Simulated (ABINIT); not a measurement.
A run of ABINIT 10.8.3 (patched build):

Contents of run.abi:

```
pp_dirpath "./"
pseudos "W.upf, N.upf"

acell 3*1.0
rprim
     2.7306542501     1.5765439664    10.3305028147
    -2.7306542501     1.5765439664    10.3305028147
     0.0000000000    -3.1530879328    10.3305028147
ntypat 2
znucl 74 7
natom 3
typat 1 2 2
xcart
     0.0000000000     0.0000000000     0.0000000000
     0.0000000000     0.0000000000    25.5060114495
     0.0000000000     0.0000000000     5.4854969946

ecut 979.609905 eV

kptopt 1
ngkpt 8 8 8
nshiftk 1
shiftk 0.0 0.0 0.0

ixc -116133

nband 16
occopt 3
tsmear 0.05 eV

nstep 100
tolvrs 1.0e-10

iomode 3
prtwf 0
prtden 0
prteig 0
prtebands 0
enunit 1
```

Potentials or basis: PseudoDojo NC SR PBEsol v0.4.1 standard.

Command:

```console
$ abinit run.abi > log 2>&1
```

Hardware: 1 thread of Arm Neoverse V2, with other jobs on the host.

How long does it take, and how much memory?

It took 3.9 min on 1 thread of Arm Neoverse V2, with other jobs on the host, peak memory 0.16 GiB. Counts: scf iterations 13, mpi ranks 1, k points 65, bands 16, plane waves 2773.
